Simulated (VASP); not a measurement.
# TiS₂: core-level shifts with a core hole

TiS₂, slab, 24 atoms in the cell. PBE, core levels, final state with a core hole; PAW potentials S, Ti_sv (PBE set).

Element with the hole: S; Shell: 2p; Electrons taken from the shell: 0.25; Excited electron: added to the valence; Cell repeated: 2 × 2 × 1.

## Input

INCAR:
```
GGA = PE
PREC = Accurate
ENCUT = 350
EDIFF = 1E-5
LREAL = Auto
LASPH = T
ALGO = Normal
NELM = 120
LWAVE = F
LCHARG = F
ISMEAR = 0
SIGMA = 0.05
ICORELEVEL = 2
CLNT = 1
CLN = 2
CLL = 1
CLZ = 0.25
NBANDS = 116
```

KPOINTS:
```
k-points
0
Gamma
  3 3 1
```

POSCAR.step1:
```
TiS2
1.0
    6.8240011452      0.0000000000      0.0000000000
   -3.4120005726      5.9097583472      0.0000000000
    0.0000000000      0.0000000000     23.5425000000
S S Ti
1 15 8
Direct
    0.1666666666      0.3333333333      0.4395242646
    0.3333333334      0.1666666667      0.3185727939
    0.3333333334      0.6666666667      0.3185727939
    0.8333333334      0.1666666667      0.3185727939
    0.8333333334      0.6666666667      0.3185727939
    0.1666666666      0.8333333333      0.4395242646
    0.6666666666      0.3333333333      0.4395242646
    0.6666666666      0.8333333333      0.4395242646
    0.3333333334      0.1666666667      0.5604757354
    0.3333333334      0.6666666667      0.5604757354
    0.8333333334      0.1666666667      0.5604757354
    0.8333333334      0.6666666667      0.5604757354
    0.1666666666      0.3333333333      0.6814272061
    0.1666666666      0.8333333333      0.6814272061
    0.6666666666      0.3333333333      0.6814272061
    0.6666666666      0.8333333333      0.6814272061
    0.0000000000      0.0000000000      0.3790485293
    0.0000000000      0.5000000000      0.3790485293
    0.5000000000      0.0000000000      0.3790485293
    0.5000000000      0.5000000000      0.3790485293
    0.0000000000      0.0000000000      0.6209514707
    0.0000000000      0.5000000000      0.6209514707
    0.5000000000      0.0000000000      0.6209514707
    0.5000000000      0.5000000000      0.6209514707
```

POSCAR.step2:
```
TiS2
1.0
    6.8240011452      0.0000000000      0.0000000000
   -3.4120005726      5.9097583472      0.0000000000
    0.0000000000      0.0000000000     23.5425000000
S S Ti
1 15 8
Direct
    0.3333333334      0.1666666667      0.3185727939
    0.3333333334      0.6666666667      0.3185727939
    0.8333333334      0.1666666667      0.3185727939
    0.8333333334      0.6666666667      0.3185727939
    0.1666666666      0.3333333333      0.4395242646
    0.1666666666      0.8333333333      0.4395242646
    0.6666666666      0.3333333333      0.4395242646
    0.6666666666      0.8333333333      0.4395242646
    0.3333333334      0.1666666667      0.5604757354
    0.3333333334      0.6666666667      0.5604757354
    0.8333333334      0.1666666667      0.5604757354
    0.8333333334      0.6666666667      0.5604757354
    0.1666666666      0.3333333333      0.6814272061
    0.1666666666      0.8333333333      0.6814272061
    0.6666666666      0.3333333333      0.6814272061
    0.6666666666      0.8333333333      0.6814272061
    0.0000000000      0.0000000000      0.3790485293
    0.0000000000      0.5000000000      0.3790485293
    0.5000000000      0.0000000000      0.3790485293
    0.5000000000      0.5000000000      0.3790485293
    0.0000000000      0.0000000000      0.6209514707
    0.0000000000      0.5000000000      0.6209514707
    0.5000000000      0.0000000000      0.6209514707
    0.5000000000      0.5000000000      0.6209514707
```

Commands (each step's output is kept before the next begins):
```
cat potpaw_PBE.64/S/POTCAR potpaw_PBE.64/S/POTCAR potpaw_PBE.64/Ti_sv/POTCAR > POTCAR
cp POSCAR.step1 POSCAR
mpirun -np 4 vasp_std > vasp.out
rm WAVECAR CHG
cp POSCAR.step2 POSCAR
mpirun -np 4 vasp_std > vasp.out
```

## Result

S 2p binding energy by site (the hole sits on the first atom of each POSCAR):

| Site | Against the first (eV) |
|---|---|
| first atom of POSCAR.step1 | 0.00 |
| first atom of POSCAR.step2 | -0.07 |

VASP 6.6.1 took 148 s on 4 cores (Intel Xeon 6975P-C (Granite Rapids)), a shared host.
